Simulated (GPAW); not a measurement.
The system is Te.

```xyz
3
Lattice="4.4540 0.0000 0.0000 -2.2270 3.8573 0.0000 0.0000 0.0000 5.9240" Properties=species:S:1:pos:R:3 pbc="T T T"
Te    1.6279    2.8197    0.0000
Te   -0.5991    1.0376    3.9493
Te    1.1981    0.0000    1.9747
```

| Property | Result |
| --- | --- |
| Program | GPAW 26.7.0 |
| Task | relaxation of cell and atoms |
| Functional | PBEsol |
| Dispersion | D4 |
| Potentials or basis | PAW data sets generated in the run's folder for this functional |
| Cutoff | 600 eV |
| Basis | pw |
| k mesh | 5 × 5 × 3 |
| Occupations | fermi-dirac, width 0.05 eV |
| Spin | no spin polarisation |

At the start: pressure -2.5 GPa; volume 33.93 Å³/atom.

Question: How do energy, volume and symmetry change on relaxing?

Answer: Over 12 steps the energy falls by 32.7 meV/atom and the volume is 30.73 Å³/atom (-9.4 %); space group P3_121 (No. 152, to 0.05 Å).

The path:
```csv
step,energy change (eV),largest force (eV/Å),pressure (GPa),volume (Å³)
1,0.0000,0.0766,-2.51,101.78
2,-0.0116,0.1097,-2.20,101.01
3,-0.0537,0.3361,0.48,95.28
4,-0.0586,0.3047,0.36,95.23
5,-0.0920,0.0314,0.25,92.73
6,-0.0935,0.0158,0.03,92.71
7,-0.0939,0.0355,-0.06,92.67
8,-0.0945,0.0490,-0.13,92.61
9,-0.0956,0.0599,-0.20,92.47
10,-0.0970,0.0514,-0.20,92.31
11,-0.0978,0.0228,-0.10,92.21
12,-0.0980,0.0021,-0.01,92.20
```

Final structure:
```
CELL_PARAMETERS angstrom
4.23795 0.00000 -0.00001
-2.11898 3.67017 0.00001
-0.00001 0.00001 5.92744
ATOMIC_POSITIONS crystal
Te 0.71043 0.71043 0.00000
Te 0.00000 0.28957 0.66667
Te 0.28957 0.00000 0.33333
```

Caveat: the real-space grid changes only in steps as the cell moves.

Run time: the PBEsol+D4 cell relaxation behind this (3 atoms in its input) took 3.3 min (wall time) on one thread of Arm Neoverse V2. The host was shared with other jobs.
